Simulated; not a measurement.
**Trial inputs on CaGe2Pd2**

The reference input for the program (plane-wave DFT with PAW):

```yaml
crystal:
  lattice:
    - [-2.1545804327, 2.1545804327, 5.0560525547]
    - [2.1545804327, -2.1545804327, 5.0560525547]
    - [2.1545804327, 2.1545804327, -5.0560525547]
  atoms:
    - { symbol: Ca, position: [0.0, 0.0, 0.0] }
    - { symbol: Ge, position: [0.3762142, 0.3762142, 0.0] }
    - { symbol: Ge, position: [0.6237858, 0.6237858, 0.0] }
    - { symbol: Pd, position: [0.75, 0.25, 0.5] }
    - { symbol: Pd, position: [0.25, 0.75, 0.5] }
basis:
  ecutwfc: 420
kpoints:
  mp_grid: { grid: [6, 6, 6] }
hamiltonian:
  xc: pbe
scf:
  occupations: { method: gaussian, width: 0.1 }
output:
  forces: true
  stress: true
  eigenvalues: true
```

Command:

```bash
dft run input.yaml --threads 1 --pin off --max-ram 1331MiB --backend cpu --events-out ev --progress --plain --runs-dir out
```

The run converges in 8 SCF iterations on 30 irreducible k-points: pressure 2.52 GPa, largest force 0.036 eV/Å, no gap.

The inputs are trials, many of them unsound on purpose. Their numbers show the effect of the settings and aren't properties of the material. Each trial's input is given as a difference from the reference's; energies are extrapolated to zero smearing where there is one, and pressure is positive in compression.

Trial 1:

```diff
 hamiltonian:
-  xc: pbe
+  xc: blyp
 scf:
+  n_extra_bands: 3
```

How does this run end?

The run converges in 8 SCF iterations on 30 irreducible k-points: pressure 7.85 GPa, largest force 0.224 eV/Å, no gap. Forces of BLYP on these PAW sets can be off by 10 %.

Trial 2:

```diff
-basis:
-  ecutwfc: 420
+basis: {}
 hamiltonian:
-  xc: pbe
+  xc: rpbe
```

What happens?

The run converges in 8 SCF iterations on 30 irreducible k-points: pressure 5.30 GPa, largest force 0.128 eV/Å, no gap. Forces of RPBE on these PAW sets can be off by 10 %.

Trial 3:

```diff
 basis:
-  ecutwfc: 420
+  ecutwfc: 320
```

What does the program give?

The run converges in 7 SCF iterations on 30 irreducible k-points: energy 47.9 meV per atom above the reference, pressure 2.64 GPa, largest force 0.057 eV/Å, no gap. It warns that the cutoff lies under the recommended one, 420 eV for these potentials.

Trial 4:

```diff
 kpoints:
-  mp_grid: { grid: [6, 6, 6] }
+  mp_grid: { grid: [1, 2, 4] }
 scf:
+  n_extra_bands: 12
 output:
-  stress: true
+  stress: false
```

What happens?

The run converges in 9 SCF iterations on 5 irreducible k-points: energy 1.60 meV per atom above the reference, largest force 0.782 eV/Å, no gap. It warns that the mesh lowers the symmetry.

Trial 5:

```diff
 scf:
-  occupations: { method: gaussian, width: 0.1 }
+  occupations: { method: cold, width: 0.078 }
```

What does the program give?

The run converges in 8 SCF iterations on 30 irreducible k-points: energy 0.17 meV per atom above the reference, pressure 2.49 GPa, largest force 0.009 eV/Å, no gap.

Trial 6 (origin moved):

```diff
 crystal:
   atoms:
-    - { symbol: Ca, position: [0.0, 0.0, 0.0] }
-    - { symbol: Ge, position: [0.3762142, 0.3762142, 0.0] }
-    - { symbol: Ge, position: [0.6237858, 0.6237858, 0.0] }
-    - { symbol: Pd, position: [0.75, 0.25, 0.5] }
-    - { symbol: Pd, position: [0.25, 0.75, 0.5] }
+    - { symbol: Ca, position: [0.021, 0.003, 0.438] }
+    - { symbol: Ge, position: [0.3972142, 0.3792142, 0.438] }
+    - { symbol: Ge, position: [0.6447858, 0.6267858, 0.438] }
+    - { symbol: Pd, position: [0.771, 0.253, 0.938] }
+    - { symbol: Pd, position: [0.271, 0.753, 0.938] }
 basis:
-  ecutwfc: 420
+  ecutwfc: 400
 kpoints:
-  mp_grid: { grid: [6, 6, 6] }
+  mp_grid: { grid: [1, 1, 1], shift: [0.5, 0.5, 0.5] }
 hamiltonian:
-  xc: pbe
+  xc: blyp
+  dispersion: d3bj
 scf:
-  occupations: { method: gaussian, width: 0.1 }
+  occupations: { method: fermi_dirac, width: "100 K" }
+  mixing: { algorithm: msr1, beta: 0.12, preconditioner: kerker, q_tf: 1.5 }
+  max_iter: 80
+  convergence: { dr2_threshold: "1e-4 eV" }
+  self_checks: high
```

What happens?

The run converges in 6 SCF iterations on 1 irreducible k-point: pressure 0.96 GPa, largest force 3.714 eV/Å, gap on the sampled k-points 0.39 eV (the reference is a metal, so it comes from the sampling or the changed settings). It warns that the cutoff lies under the recommended one, 420 eV for these potentials; that the SCF threshold is loose for the forces; that not every printed level is settled; that the SCF threshold is loose for the stress.

Wall-clock times with 5 atoms in the input: BLYP+D3(BJ) single point, 2.9 s; PBE single point (4 runs), 4.1 to 14 s each; RPBE single point, 14 s; BLYP single point, 14 s. They ran on one thread (processor not recorded). The times give a sense of scale, and aren't a controlled comparison. The program was a development build.
